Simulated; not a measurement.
## CaTl3: how the energy converges with the cutoff

CaTl3, Pm-3m, a = 4.794 Å. The structure is a COD entry; whether it is the stable form wasn't checked. The program: PBE, PAW, cutoff varied, Γ-centred 10×10×10 mesh on 4 atoms, Gaussian smearing 0.10 eV; no spin polarisation. Single points at one geometry, the cutoff alone changed; ΔE is the energy at zero smearing over the run at 600 eV (runs within 0.3 meV/atom of it are left out). The runs up to 350 eV lie under the cutoff recommended for these PAW datasets.

| cutoff (eV) | ΔE (meV/atom) |
| --- | --- |
| 200 | 3907.07 |
| 250 | 573.23 |
| 300 | 48.57 |
| 350 | 3.01 |
| 420 | ? |

**Question.** Assume ΔE falls exponentially with the cutoff, fit y = ln ΔE against x, the cutoff in eV, to the other rows, and predict the missing value.

**Answer.** y = 8.271, 6.351, 3.883, 1.102. Means x = 275.0, y = 4.9017; Σ(Δx)² = 12500, ΣΔxΔy = -599.4; the slope is their ratio. y = 18.09 − 0.04795 x, a factor of ten per 48 eV. At 420 eV this gives ΔE = 0.13 meV/atom. The run gave 1.15, a ratio of 0.11. Between neighbouring rows the decay runs from a factor of ten per 41 eV to one per 168 eV, so one exponential is only a rough guide. The fast fall gives way to a slow tail, so a fit to low cutoffs promises convergence too early.

Cost: 7 of the runs behind this (PBE single point; inputs of 4 atoms) took 2.2 to 9 s of wall time each (median 4.1 s), on 2 threads (processor not recorded). The program was a development build.
